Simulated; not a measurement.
**GaAs: the effect of functional**

GaAs:

```
As Ga
1.0
     3.91207    0.00000    0.00000
    -1.95603    3.38795    0.00000
     0.00000    0.00000    6.45166
As Ga
2 2
Cartesian
  1.9560 1.1293 5.6389
  0.0000 2.2586 2.4130
  1.9560 1.1293 3.2257
  0.0000 2.2586 6.4516
```

Measurements of this composition are mostly on another form, of space group No. 216.

The cell isn't the ideal one: volume scaled by 0.94.

Alike in all runs:

| Property | Result |
| --- | --- |
| Program | unnamed code |
| Task | single point |
| Potentials or basis | all-electron LAPW, scalar-relativistic |
| Basis error allowed | 0.002 eV/atom |
| k mesh | 8 × 8 × 4 |
| Occupations | fermi-dirac, width 0.05 eV |
| Spin | no spin polarisation |

```tsv
functional	cutoff	gap on the mesh (eV)	pressure (GPa)	largest force (eV/Å)
LDA	307 eV (chosen from the basis error)	?	?	?
PBEsol	306 eV (chosen from the basis error)	0.78	4.5	0.03
r2SCAN	306 eV (chosen from the basis error)	1.25	5.2	0.04
```

Question: What does the run with functional LDA give?

Answer: gap on the mesh 0.70 eV; pressure 2.2 GPa; largest force 0.02 eV/Å.

A k mesh can miss the band edges.

Wall time of the runs with 4 atoms in the input: LDA single point, 43 s; PBEsol single point, 44 s; r2SCAN single point, 47 s. They ran on 2 threads of Arm Neoverse V1. The times give a sense of scale, and aren't a controlled comparison. The hosts were shared, so the times are rough. The program was a development build.
